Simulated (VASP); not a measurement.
Set up this calculation in VASP 6.6.1, as the native input.

```yaml
Task: single point
Functional: PBE
Potentials_or_basis: VASP PAW PBE potentials, release 64 (Cs_sv, Pb_d, F)
Cutoff: 520 eV
k_mesh: 6 × 6 × 6
Occupations: gaussian, width 0.05 eV
Spin: no spin polarisation
Dipole_correction: no
Further_INCAR_settings: ALGO = Fast; EDIFF = 1e-06; NBANDS = 30
```

The structure of CsPbF3 lies in POSCAR:

```
CsPbF3
1.0
    4.7748000000      0.0000000000      0.0000000000
    0.0000000000      4.7748000000      0.0000000000
    0.0000000000      0.0000000000      4.7748000000
Cs Pb F
1 1 3
Direct
    0.5000000000      0.5000000000      0.5000000000
    0.0000000000      0.0000000000      0.0000000000
    0.5000000000      0.0000000000      0.0000000000
    0.0000000000      0.5000000000      0.0000000000
    0.0000000000      0.0000000000      0.5000000000
```

The input as run:

INCAR

```
SYSTEM = CsPbF3
PREC = Accurate ; ENCUT = 520
EDIFF = 1E-6 ; ISMEAR = 0
SIGMA = 0.05 ; LREAL = .False.
LASPH = .True. ; NELM = 80
ALGO = Fast ; ISIF = 2
LWAVE = .False. ; LCHARG = .False.
GGA = PE ; NBANDS = 30
```

KPOINTS

```
regular mesh
0
Gamma
  6 6 6
  0 0 0
```

Potentials or basis: VASP PAW PBE potentials, release 64 (Cs_sv, Pb_d, F).

Launch:

```bash
$ cat potpaw_PBE.64/Cs_sv/POTCAR potpaw_PBE.64/Pb_d/POTCAR potpaw_PBE.64/F/POTCAR > POTCAR
$ mpirun -np 1 vasp_std > vasp.out
```

It gave:

```json
{
 "Pressure": "3.7 GPa",
 "Band gap on the k mesh": "2.61 eV, direct"
}
```

Caveat: spin-orbit coupling is left out, which as a rule narrows the gap of such compounds by several tenths of an eV.

Wall time 58 s on 1 thread of Intel(R) Xeon(R) Platinum 8375C CPU @ 2.90GHz (Ice Lake), on a shared host, peak memory 0.24 GiB.
